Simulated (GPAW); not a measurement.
PtS2:

```
Pt S
1.0
     3.54320    0.00000    0.00000
    -1.77160    3.06850    0.00000
     0.00000    0.00000    5.03880
Pt S
1 2
Cartesian
  0.0000 0.0000 0.0000
  1.7716 1.0228 3.8950
  0.0000 2.0457 1.1438
```

* Program: GPAW 26.7.0
* Task: relaxation of cell and atoms
* Functional: BLYP
* Dispersion: D4
* Potentials or basis: PAW data sets generated in the run's folder for this functional
* Cutoff: 600 eV
* Basis: pw
* k mesh: 9 × 9 × 5
* Occupations: fermi-dirac, width 0.05 eV
* Spin: no spin polarisation

At the start: pressure 11.1 GPa; volume 18.26 Å³/atom.

**Question.** How do energy, volume and symmetry change on relaxing?

**Answer.** Over 15 steps the energy falls by 90.2 meV/atom and the volume is 17.68 Å³/atom (-3.2 %); space group P-3m1 (No. 164, to 0.05 Å).

The path:
```csv
step,energy change (eV),largest force (eV/Å),pressure (GPa),volume (Å³)
1,0.0000,1.8608,11.11,54.78
2,-0.1356,1.1936,5.87,55.78
3,-0.2225,0.2872,-0.73,57.18
4,-0.2263,0.1601,-1.47,57.24
5,-0.2309,0.0344,-1.97,57.07
6,-0.2383,0.1098,-2.07,56.41
7,-0.2452,0.1773,-1.32,55.37
8,-0.2492,0.1307,-0.18,54.55
9,-0.2518,0.0420,0.68,54.12
10,-0.2552,0.0561,1.33,53.78
11,-0.2608,0.1527,1.77,53.34
12,-0.2668,0.1719,1.49,52.93
13,-0.2696,0.0949,0.66,52.88
14,-0.2704,0.0225,0.09,53.01
15,-0.2705,0.0010,-0.01,53.03
```

Final structure:
```
Pt S
1.0
     3.60812   -0.00002   -0.00014
    -1.80408    3.12471    0.00014
    -0.00019    0.00011    4.70387
Pt S
1 2
Direct
  0.00000 0.00000 0.00000
  0.66665 0.33335 0.73884
  0.33335 0.66665 0.26116
```

Caveat: the real-space grid changes only in steps as the cell moves; pairwise dispersion overbinds metals, which lowers pressure and volume.

The BLYP+D4 cell relaxation behind this (3 atoms in its input) took 24 min of wall time on one thread of Arm Neoverse V1. The host was shared, so the time is rough.
